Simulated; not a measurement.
The system is SnSb (Stistaite).

```
CELL_PARAMETERS angstrom
2.15341 1.24327 3.57375
-2.15341 1.24327 3.57375
0.00000 -2.48655 3.57375
ATOMIC_POSITIONS crystal
Sb 0.50000 0.50000 0.50000
Sn 0.00000 0.00000 0.00000
```

| Quantity | Value |
| --- | --- |
| Program | unnamed code |
| Task | relaxation of cell and atoms |
| Functional | revPBE |
| Dispersion | D4 |
| Potentials or basis | built-in PAW |
| Cutoff | 420 eV (not typed: the program's choice for these potentials) |
| k mesh | 8 × 8 × 8 |
| Occupations | fermi-dirac, width 0.05 eV |
| Spin | no spin polarisation |

At the start: volume 28.70 Å³/atom.

**Question.** Where does the relaxation end?

**Answer.** It ends after 4 steps and the volume is 28.10 Å³/atom (-2.1 %); space group Fm-3m (No. 225, to 0.05 Å).

Step by step:
```
step  energy change (eV)  largest force (eV/Å)  volume (Å³)
   1              0.0000                0.0000        57.41
   2             -0.0051                0.0000        55.45
   3             -0.0067                0.0000        56.21
   4             -0.0064                0.0000        56.21
```

Final structure:
```
Sb Sn
1.0
     2.14960    1.24107    3.51143
    -2.14960    1.24107    3.51143
     0.00000   -2.48214    3.51143
Sb Sn
1 1
Direct
  0.50000 0.50000 0.50000
  0.00000 0.00000 0.00000
```

Caveat: the plane-wave basis is chosen anew once the cell has moved, so the energies of steps on either side of that aren't comparable; pairwise dispersion overbinds metals, which lowers pressure and volume; the PAW data sets come from PBE, with cores solved anew for the run's functional, which leaves a small shift of forces and pressure.

The revPBE+D4 cell relaxation behind this (2 atoms in its input) took 12 s (wall time) on 2 threads of Intel Xeon at 2.7 GHz, with a peak memory of 0.43 GiB. Command: `dft run input.yaml --threads 2 --pin off --max-ram 5632MiB --backend cpu --events-out ev --progress --plain --runs-dir out`. The host was shared, and the program was a development build.
